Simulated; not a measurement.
A relaxation computed with an electronic-structure code, from input to last step.

```yaml
crystal:
  lattice:
    - [8.82, 0.0, 0.0]
    - [0.0, 6.09, 0.0]
    - [0.0, 0.0, 4.52]
  atoms:
    - { symbol: Cl, position: [0.1582, 0.25, 0.379] }
    - { symbol: Cl, position: [0.3418, 0.75, 0.879] }
    - { symbol: Cl, position: [0.6582, 0.25, 0.121] }
    - { symbol: Cl, position: [0.8418, 0.75, 0.621] }
    - { symbol: F, position: [0.0422, 0.25, 0.101] }
    - { symbol: F, position: [0.4578, 0.75, 0.601] }
    - { symbol: F, position: [0.5422, 0.25, 0.399] }
    - { symbol: F, position: [0.9578, 0.75, 0.899] }
    - { symbol: F, position: [0.1517, 0.5315, 0.3634] }
    - { symbol: F, position: [0.3483, 0.4685, 0.8634] }
    - { symbol: F, position: [0.6517, 0.9685, 0.1366] }
    - { symbol: F, position: [0.8483, 0.0315, 0.6366] }
    - { symbol: F, position: [0.8483, 0.4685, 0.6366] }
    - { symbol: F, position: [0.6517, 0.5315, 0.1366] }
    - { symbol: F, position: [0.3483, 0.0315, 0.8634] }
    - { symbol: F, position: [0.1517, 0.9685, 0.3634] }
basis:
  ecutwfc: 420
kpoints:
  mp_grid: { grid: [2, 4, 4] }
hamiltonian:
  xc: pbe
scf:
  occupations: { method: gaussian, width: 0.1 }
  lower_state_search: "off"
output:
  forces: true
  stress: true
  eigenvalues: true
relax:
  adjacent_minimum: "off"
  f_tol: 0.04
  max_steps: 70
  cell: { stress_tol: 0.4 }
```

```bash
dft run input.yaml --threads 1 --pin off --max-ram 2560MiB --backend cpu --events-out ev --progress --plain --runs-dir out
```

Method: DFT PBE, scalar-relativistic, plane waves, PAW.

Of 14 frames 10 are shown, positions in Å and forces in eV/Å; the SCF threshold varies from step to step. Steps run on the plane waves of an earlier cell, with a Pulay correction in the pressure. The basis is chosen afresh for the last frame, the zero of the energies, and at times for earlier ones too; energy and pressure step there, also at an unchanged geometry. Here that happened at steps 8 (-7 meV/atom, 0.9 GPa), 12 (-8 meV/atom, 0.3 GPa), 14 (-2 meV/atom, 0.1 GPa); the frames before carry an error of that size.

```xyz
16
Lattice="8.8200 0.0000 0.0000 0.0000 6.0900 0.0000 0.0000 0.0000 4.5200" Properties=species:S:1:pos:R:3:forces:R:3 pbc="T T T" step=1 free_energy_over_end_meV_per_atom=19.77 pressure_GPa=3.91
Cl    1.3953    1.5225    1.7131    0.2226    0.0000    0.2447
Cl    3.0147    4.5675    3.9731   -0.2226    0.0000    0.2447
Cl    5.8053    1.5225    0.5469    0.2226    0.0000   -0.2447
Cl    7.4247    4.5675    2.8069   -0.2226    0.0000   -0.2447
F     0.3722    1.5225    0.4565   -0.2809    0.0000   -0.3576
F     4.0378    4.5675    2.7165    0.2809    0.0000   -0.3576
F     4.7822    1.5225    1.8035   -0.2809    0.0000    0.3576
F     8.4478    4.5675    4.0635    0.2809    0.0000    0.3576
F     1.3380    3.2368    1.6426    0.0210    0.5152    0.0497
F     3.0720    2.8532    3.9026   -0.0210   -0.5152    0.0497
F     5.7480    5.8982    0.6174    0.0210   -0.5152   -0.0497
F     7.4820    0.1918    2.8774   -0.0210    0.5152   -0.0497
F     7.4820    2.8532    2.8774   -0.0210   -0.5152   -0.0497
F     5.7480    3.2368    0.6174    0.0210    0.5152   -0.0497
F     3.0720    0.1918    3.9026   -0.0210    0.5152    0.0497
F     1.3380    5.8982    1.6426    0.0210   -0.5152    0.0497
16
Lattice="9.2557 0.0000 0.0000 0.0000 6.2708 0.0000 0.0000 0.0000 4.7321" Properties=species:S:1:pos:R:3:forces:R:3 pbc="T T T" step=2 free_energy_over_end_meV_per_atom=21.47 pressure_GPa=0.27
Cl    1.4683    1.5677    1.7398    0.1544    0.0000    0.1930
Cl    3.1596    4.7031    4.1058   -0.1544    0.0000    0.1930
Cl    6.0962    1.5677    0.6263    0.1544    0.0000   -0.1930
Cl    7.7875    4.7031    2.9923   -0.1544    0.0000   -0.1930
F     0.4481    1.5677    0.4785   -0.2501    0.0000   -0.3073
F     4.1797    4.7031    2.8445    0.2501    0.0000   -0.3073
F     5.0760    1.5677    1.8876   -0.2501    0.0000    0.3073
F     8.8076    4.7031    4.2536    0.2501    0.0000    0.3073
F     1.4138    3.2908    1.6767    0.0336    0.3540    0.0608
F     3.2141    2.9800    4.0428   -0.0336   -0.3540    0.0608
F     6.0417    6.1154    0.6893    0.0336   -0.3540   -0.0608
F     7.8419    0.1554    3.0554   -0.0336    0.3540   -0.0608
F     7.8419    2.9800    3.0554   -0.0336   -0.3540   -0.0608
F     6.0417    3.2908    0.6893    0.0336    0.3540   -0.0608
F     3.2141    0.1554    4.0428   -0.0336    0.3540    0.0608
F     1.4138    6.1154    1.6767    0.0336   -0.3540    0.0608
16
Lattice="8.9933 0.0000 0.0000 0.0000 6.2546 0.0000 0.0000 0.0000 4.6522" Properties=species:S:1:pos:R:3:forces:R:3 pbc="T T T" step=4 free_energy_over_end_meV_per_atom=13.07 pressure_GPa=0.07
Cl    1.4174    1.5636    1.7213   -0.0218    0.0000   -0.0679
Cl    3.0792    4.6909    4.0474    0.0218    0.0000   -0.0679
Cl    5.9141    1.5636    0.6048   -0.0218    0.0000    0.0679
Cl    7.5759    4.6909    2.9309    0.0218    0.0000    0.0679
F     0.4533    1.5636    0.3992   -0.0050    0.0000    0.0323
F     4.0434    4.6909    2.7253    0.0050    0.0000    0.0323
F     4.9499    1.5636    1.9269   -0.0050    0.0000   -0.0323
F     8.5400    4.6909    4.2530    0.0050    0.0000   -0.0323
F     1.3728    3.3049    1.6663   -0.0053    0.0206    0.0214
F     3.1238    2.9497    3.9924    0.0053   -0.0206    0.0214
F     5.8695    6.0770    0.6598   -0.0053   -0.0206   -0.0214
F     7.6205    0.1776    2.9859    0.0053    0.0206   -0.0214
F     7.6205    2.9497    2.9859    0.0053   -0.0206   -0.0214
F     5.8695    3.3049    0.6598   -0.0053    0.0206   -0.0214
F     3.1238    0.1776    3.9924    0.0053    0.0206    0.0214
F     1.3728    6.0770    1.6663   -0.0053   -0.0206    0.0214
16
Lattice="9.0371 0.0000 0.0000 0.0000 6.2584 0.0000 0.0000 0.0000 4.6423" Properties=species:S:1:pos:R:3:forces:R:3 pbc="T T T" step=5 free_energy_over_end_meV_per_atom=12.98 pressure_GPa=-0.11
Cl    1.4131    1.5646    1.7219   -0.0598    0.0000   -0.0550
Cl    3.1055    4.6938    4.0431    0.0598    0.0000   -0.0550
Cl    5.9316    1.5646    0.5992   -0.0598    0.0000    0.0550
Cl    7.6240    4.6938    2.9204    0.0598    0.0000    0.0550
F     0.3804    1.5646    0.4521    0.0300    0.0000    0.0292
F     4.1382    4.6938    2.7732   -0.0300    0.0000    0.0292
F     4.8989    1.5646    1.8691    0.0300    0.0000   -0.0292
F     8.6567    4.6938    4.1902   -0.0300    0.0000   -0.0292
F     1.3656    3.3071    1.6710    0.0199   -0.0032    0.0108
F     3.1529    2.9513    3.9922   -0.0199    0.0032    0.0108
F     5.8842    6.0804    0.6501    0.0199    0.0032   -0.0108
F     7.6715    0.1779    2.9713   -0.0199   -0.0032   -0.0108
F     7.6715    2.9513    2.9713   -0.0199    0.0032   -0.0108
F     5.8842    3.3071    0.6501    0.0199   -0.0032   -0.0108
F     3.1529    0.1779    3.9922   -0.0199   -0.0032    0.0108
F     1.3656    6.0804    1.6710    0.0199    0.0032    0.0108
16
Lattice="9.0365 0.0000 0.0000 0.0000 6.2549 0.0000 0.0000 0.0000 4.6385" Properties=species:S:1:pos:R:3:forces:R:3 pbc="T T T" step=7 free_energy_over_end_meV_per_atom=12.84 pressure_GPa=0.00
Cl    1.4115    1.5637    1.7160   -0.0048    0.0000   -0.0023
Cl    3.1067    4.6912    4.0352    0.0048    0.0000   -0.0023
Cl    5.9298    1.5637    0.6032   -0.0048    0.0000    0.0023
Cl    7.6250    4.6912    2.9225    0.0048    0.0000    0.0023
F     0.3860    1.5637    0.4432    0.0037    0.0000    0.0014
F     4.1323    4.6912    2.7624   -0.0037    0.0000    0.0014
F     4.9042    1.5637    1.8761    0.0037    0.0000   -0.0014
F     8.6505    4.6912    4.1953   -0.0037    0.0000   -0.0014
F     1.3688    3.3064    1.6687    0.0010    0.0033    0.0001
F     3.1495    2.9486    3.9879   -0.0010   -0.0033    0.0001
F     5.8870    6.0760    0.6505    0.0010   -0.0033   -0.0001
F     7.6677    0.1789    2.9698   -0.0010    0.0033   -0.0001
F     7.6677    2.9486    2.9698   -0.0010   -0.0033   -0.0001
F     5.8870    3.3064    0.6505    0.0010    0.0033   -0.0001
F     3.1495    0.1789    3.9879   -0.0010    0.0033    0.0001
F     1.3688    6.0760    1.6687    0.0010   -0.0033    0.0001
16
Lattice="9.0365 0.0000 0.0000 0.0000 6.2549 0.0000 0.0000 0.0000 4.6385" Properties=species:S:1:pos:R:3:forces:R:3 pbc="T T T" step=8 free_energy_over_end_meV_per_atom=5.56 pressure_GPa=0.86
Cl    1.4115    1.5637    1.7160   -0.0031    0.0000   -0.0006
Cl    3.1067    4.6912    4.0352    0.0031    0.0000   -0.0006
Cl    5.9298    1.5637    0.6032   -0.0031    0.0000    0.0006
Cl    7.6250    4.6912    2.9225    0.0031    0.0000    0.0006
F     0.3860    1.5637    0.4432    0.0013    0.0000   -0.0012
F     4.1323    4.6912    2.7624   -0.0013    0.0000   -0.0012
F     4.9042    1.5637    1.8761    0.0013    0.0000    0.0012
F     8.6505    4.6912    4.1953   -0.0013    0.0000    0.0012
F     1.3688    3.3064    1.6687    0.0018    0.0070    0.0008
F     3.1495    2.9486    3.9879   -0.0018   -0.0070    0.0008
F     5.8870    6.0760    0.6505    0.0018   -0.0070   -0.0008
F     7.6677    0.1789    2.9698   -0.0018    0.0070   -0.0008
F     7.6677    2.9486    2.9698   -0.0018   -0.0070   -0.0008
F     5.8870    3.3064    0.6505    0.0018    0.0070   -0.0008
F     3.1495    0.1789    3.9879   -0.0018    0.0070    0.0008
F     1.3688    6.0760    1.6687    0.0018   -0.0070    0.0008
16
Lattice="9.3541 0.0000 0.0000 0.0000 6.4044 0.0000 0.0000 0.0000 4.7874" Properties=species:S:1:pos:R:3:forces:R:3 pbc="T T T" step=10 free_energy_over_end_meV_per_atom=10.48 pressure_GPa=-0.07
Cl    1.4584    1.6011    1.7431   -0.0142    0.0000    0.0401
Cl    3.2186    4.8033    4.1368    0.0142    0.0000    0.0401
Cl    6.1355    1.6011    0.6506   -0.0142    0.0000   -0.0401
Cl    7.8957    4.8033    3.0444    0.0142    0.0000   -0.0401
F     0.4386    1.6011    0.4680   -0.0338    0.0000   -0.0394
F     4.2384    4.8033    2.8617    0.0338    0.0000   -0.0394
F     5.1157    1.6011    1.9258   -0.0338    0.0000    0.0394
F     8.9154    4.8033    4.3195    0.0338    0.0000    0.0394
F     1.4142    3.3445    1.7016    0.0258   -0.0085    0.0018
F     3.2628    3.0599    4.0953   -0.0258    0.0085    0.0018
F     6.0912    6.2620    0.6921    0.0258    0.0085   -0.0018
F     7.9399    0.1423    3.0858   -0.0258   -0.0085   -0.0018
F     7.9399    3.0599    3.0858   -0.0258    0.0085   -0.0018
F     6.0912    3.3445    0.6921    0.0258   -0.0085   -0.0018
F     3.2628    0.1423    4.0953   -0.0258   -0.0085    0.0018
F     1.4142    6.2620    1.7016    0.0258    0.0085    0.0018
16
Lattice="9.3156 0.0000 0.0000 0.0000 6.3805 0.0000 0.0000 0.0000 4.7758" Properties=species:S:1:pos:R:3:forces:R:3 pbc="T T T" step=11 free_energy_over_end_meV_per_atom=9.04 pressure_GPa=0.01
Cl    1.4503    1.5951    1.7509    0.0059    0.0000    0.0091
Cl    3.2075    4.7853    4.1387   -0.0059    0.0000    0.0091
Cl    6.1080    1.5951    0.6370    0.0059    0.0000   -0.0091
Cl    7.8653    4.7853    3.0249   -0.0059    0.0000   -0.0091
F     0.4261    1.5951    0.4772   -0.0077    0.0000   -0.0102
F     4.2317    4.7853    2.8650    0.0077    0.0000   -0.0102
F     5.0838    1.5951    1.9107   -0.0077    0.0000    0.0102
F     8.8895    4.7853    4.2986    0.0077    0.0000    0.0102
F     1.4124    3.3383    1.7086    0.0011   -0.0042    0.0011
F     3.2454    3.0421    4.0965   -0.0011    0.0042    0.0011
F     6.0701    6.2323    0.6793    0.0011    0.0042   -0.0011
F     7.9032    0.1481    3.0672   -0.0011   -0.0042   -0.0011
F     7.9032    3.0421    3.0672   -0.0011    0.0042   -0.0011
F     6.0701    3.3383    0.6793    0.0011   -0.0042   -0.0011
F     3.2454    0.1481    4.0965   -0.0011   -0.0042    0.0011
F     1.4124    6.2323    1.7086    0.0011    0.0042    0.0011
16
Lattice="9.4262 0.0000 0.0000 0.0000 6.4039 0.0000 0.0000 0.0000 4.8305" Properties=species:S:1:pos:R:3:forces:R:3 pbc="T T T" step=13 free_energy_over_end_meV_per_atom=2.05 pressure_GPa=0.13
Cl    1.4617    1.6010    1.7694    0.0278    0.0000    0.0247
Cl    3.2514    4.8029    4.1847   -0.0278    0.0000    0.0247
Cl    6.1748    1.6010    0.6458    0.0278    0.0000   -0.0247
Cl    7.9645    4.8029    3.0610   -0.0278    0.0000   -0.0247
F     0.4429    1.6010    0.4923   -0.0208    0.0000   -0.0250
F     4.2702    4.8029    2.9075    0.0208    0.0000   -0.0250
F     5.1560    1.6010    1.9230   -0.0208    0.0000    0.0250
F     8.9833    4.8029    4.3382    0.0208    0.0000    0.0250
F     1.4268    3.3441    1.7287   -0.0001   -0.0018    0.0010
F     3.2863    3.0598    4.1439    0.0001    0.0018    0.0010
F     6.1399    6.2618    0.6865   -0.0001    0.0018   -0.0010
F     7.9995    0.1421    3.1018    0.0001   -0.0018   -0.0010
F     7.9995    3.0598    3.1018    0.0001    0.0018   -0.0010
F     6.1399    3.3441    0.6865   -0.0001   -0.0018   -0.0010
F     3.2863    0.1421    4.1439    0.0001   -0.0018    0.0010
F     1.4268    6.2618    1.7287   -0.0001    0.0018    0.0010
16
Lattice="9.4262 0.0000 0.0000 0.0000 6.4039 0.0000 0.0000 0.0000 4.8305" Properties=species:S:1:pos:R:3:forces:R:3 pbc="T T T" step=14 free_energy_over_end_meV_per_atom=0.00 pressure_GPa=0.20
Cl    1.4617    1.6010    1.7694    0.0283    0.0000    0.0254
Cl    3.2514    4.8029    4.1847   -0.0283    0.0000    0.0254
Cl    6.1748    1.6010    0.6458    0.0283    0.0000   -0.0254
Cl    7.9645    4.8029    3.0610   -0.0283    0.0000   -0.0254
F     0.4429    1.6010    0.4923   -0.0215    0.0000   -0.0260
F     4.2702    4.8029    2.9075    0.0215    0.0000   -0.0260
F     5.1560    1.6010    1.9230   -0.0215    0.0000    0.0260
F     8.9833    4.8029    4.3382    0.0215    0.0000    0.0260
F     1.4268    3.3441    1.7287   -0.0002   -0.0008    0.0012
F     3.2863    3.0598    4.1439    0.0002    0.0008    0.0012
F     6.1399    6.2618    0.6865   -0.0002    0.0008   -0.0012
F     7.9995    0.1421    3.1018    0.0002   -0.0008   -0.0012
F     7.9995    3.0598    3.1018    0.0002    0.0008   -0.0012
F     6.1399    3.3441    0.6865   -0.0002   -0.0008   -0.0012
F     3.2863    0.1421    4.1439    0.0002   -0.0008    0.0012
F     1.4268    6.2618    1.7287   -0.0002    0.0008    0.0012
```

Time: 5.1 min on 1 thread of Arm Neoverse V2, on a shared host, peak memory 0.62 GiB.

The k mesh is coarse. The cell holds molecules, and where no dispersion correction was added their binding is poorly described.